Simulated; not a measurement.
**YTe: course of a relaxation**

The calculation used an electronic-structure code, DFT PBE, scalar-relativistic, plane waves, PAW. Settings: 420 eV cutoff, 12×12×12 k-mesh, Gaussian smearing of 0.10 eV, no spin polarisation.

What was changed: relaxed at 8 GPa.

A cell with an odd number of electrons and no spin polarisation is a metal by construction and may be lower with spin.

Other phases may be more stable at this pressure.

Input:

```yaml
crystal:
  lattice:
    - [0.0, 2.9752516299, 2.9752516299]
    - [2.9752516299, 0.0, 2.9752516299]
    - [2.9752516299, 2.9752516299, 0.0]
  atoms:
    - { symbol: "Y", position: [0.0, 0.0, 0.0] }
    - { symbol: Te, position: [0.5, 0.5, 0.5] }
basis:
  ecutwfc: 420
kpoints:
  mp_grid: { grid: [12, 12, 12] }
hamiltonian:
  xc: pbe
scf:
  occupations: { method: gaussian, width: 0.1 }
output:
  forces: true
  stress: true
  eigenvalues: true
relax:
  adjacent_minimum: "off"
  f_tol: 0.008
  max_steps: 50
  cell: { stress_tol: 0.08, p_target: 8.0 }
```

F is the free energy. Steps run on the plane waves of an earlier cell, but the last one, and at times one on the way, on a freshly chosen basis, so a repeated geometry can differ a little in energy. The relaxation lowers the enthalpy F + PV at the target pressure, so F itself can rise.

Steps:

```csv
step,F − F(1) (eV),largest force component (eV/Å),V (Å³/atom),P (GPa)
1,0.0000,0.000,26.337,8.45
2,-0.0320,0.000,26.664,7.29
3,-0.0128,0.000,26.462,8.00
4,-0.0128,0.000,26.462,7.99
```

Relaxed structure:

```xyz
2
Lattice="0.0000 2.9800 2.9800 2.9800 0.0000 2.9800 2.9800 2.9800 0.0000" Properties=species:S:1:pos:R:3 pbc="T T T"
Y     0.0000    0.0000    0.0000
Te    2.9800    2.9800    2.9800
```

Symmetry: Fm-3m, No. 225, cubic system. Conventional cell: a = 5.960 Å, b = 5.960 Å, c = 5.960 Å, α = 90.00°, β = 90.00°, γ = 90.00°. Around Y (site symmetry m-3m) lie 6 Te at 2.98 Å. Te (site symmetry m-3m) has 6 Y at 2.98 Å as nearest neighbours.

The run converged. The run took of the order of 16 core-seconds.